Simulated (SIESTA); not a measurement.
ZnCdTe:

```
CELL_PARAMETERS angstrom
3.61040 -3.65713 0.00000
3.61040 3.65713 0.00000
-3.11474 0.00000 6.11573
ATOMIC_POSITIONS crystal
Te 0.95678 0.71488 0.77839
Te 0.71488 0.95678 0.27839
Cd 0.43852 0.28241 0.57928
Cd 0.28241 0.43852 0.07928
Zn 0.04803 0.58281 0.39233
Zn 0.58281 0.04803 0.89233
```

The cell comes from a database or a generator and needn't be the stable form of this composition.

| Item | Value |
| --- | --- |
| Program | SIESTA 5.4.2 |
| Task | single point |
| Functional | PBE |
| Potentials or basis | PseudoDojo 0.4 standard (PBE files) |
| Basis | DZP (energy shift 0.003 Ry; two zetas on semicore shells) |
| Grid cutoff | 800 Ry |
| Energy shift | 0.003 Ry |
| k mesh | 6 × 6 × 5 |
| Occupations | fermi-dirac, width 0.05 eV |
| Spin | no spin polarisation |

On this cell: pressure -0.6 GPa; largest force 0.134 eV/Å; band gap on the k mesh none (metal or under the smearing width).

The same run follows on a disturbed copy (atoms moved at random, drawn with an rms of 0.05 Å):

```
Te Cd Zn
1.0
     3.61040   -3.65713    0.00000
     3.61040    3.65713    0.00000
    -3.11474    0.00000    6.11573
Te Cd Zn
2 2 2
Direct
  0.95980 0.71796 0.77509
  0.71643 0.95570 0.27644
  0.43021 0.27370 0.58157
  0.28637 0.43942 0.07842
  0.04222 0.59179 0.39649
  0.57878 0.04648 0.89723
```

**Question.** What does the disturbed cell give?

**Answer.** The energy (extrapolated to zero smearing) moves by +7.4 meV/atom; pressure -0.4 GPa; largest force 0.625 eV/Å; band gap on the k mesh none (metal or under the smearing width).

Forces on the atoms (eV/Å):
```
Te  -0.195  0.173  0.309
Te   0.027  0.141  0.191
Cd   0.154 -0.001 -0.032
Cd  -0.109  0.239  0.162
Zn   0.092 -0.511 -0.347
Zn   0.030 -0.040 -0.279
```

Stress tensor (GPa, compression positive):
```
-1.15  0.36 -0.28
 0.36  0.18 -0.20
-0.28 -0.20 -0.33
```

Caveats: short orbitals over semicore shells can move pressures by several GPa; the valence orbitals were made in a potential fitted to the semicore shell under them, which widens gaps by tenths of an eV or more; the basis of atomic orbitals isn't converged, which shifts pressures, moduli and gaps.

Time and hardware: two timed runs behind this (PBE single point; inputs of 6 atoms) needed 93 s of wall time each, on one thread of Arm Neoverse V2. Launch command: `siesta ZnCdTe.fdf > ZnCdTe.out 2>&1`. The hosts were shared with other jobs.
